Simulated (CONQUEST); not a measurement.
YSb under changes of volume

One of the cells (29.647 Å³/atom); the others are scaled copies at fixed shape and fractional positions:

```
Sb Y
1.0
     4.37699    0.00000    0.00000
     0.00000    4.37699    0.00000
     0.00000    0.00000    6.19000
Sb Y
2 2
Direct
  0.00000 0.00000 0.00000
  0.50000 0.50000 0.50000
  0.00000 0.00000 0.50000
  0.50000 0.50000 0.00000
```

| Item | Value |
| --- | --- |
| Program | CONQUEST 1.3 |
| Functional | PBEsol |
| Potentials or basis | PseudoDojo NC PBEsol, DZP, grid of 48 × 48 × 60 points |
| k mesh | 6 × 6 × 5 |
| Occupations | fermi-dirac, width 0.05 eV |
| Spin | no spin polarisation |

| volume (Å³/atom) | energy over the lowest point (meV/atom) | pressure (GPa) |
| --- | --- | --- |
| 27.868 | 3.50 | 1.8 |
| 28.461 | 0.00 | 0.3 |
| 29.054 | 1.64 | -1.1 |
| 29.647 | 7.66 | -2.1 |
| 30.240 | 18.13 | -3.4 |
| 30.833 | ? | ? |
| 31.426 | 50.22 | -5.2 |

Problem. What does the run at 30.833 Å³/atom give?

Solution. Energy over the lowest point 32.56 meV/atom; pressure -4.4 GPa.

Worked out: A Birch-Murnaghan fit of order 3 (a polynomial in V^(-2/3)) to the other rows has its minimum at 28.57 Å³/atom with B0 = V·E''(V) = 64 GPa and B' = 3.1. It gives 32.37 meV/atom at 30.833 Å³/atom, against the run's 32.56, and -dE/dV = -4.4 GPa, against -4.4.

Energies are extrapolated to zero smearing.

Caveats: the basis of atomic orbitals isn't converged, which shifts pressures, moduli and gaps; the run breaks the cell's symmetry a little (some runs).

Cost: 7 timed runs behind this (PBEsol equation of state) needed 85 to 98 s of wall time each (median 91 s), on one thread of Intel Xeon Platinum 8488C (Sapphire Rapids). Launch command: `OMP_NUM_THREADS=1 Conquest`. The hosts were shared with other jobs.
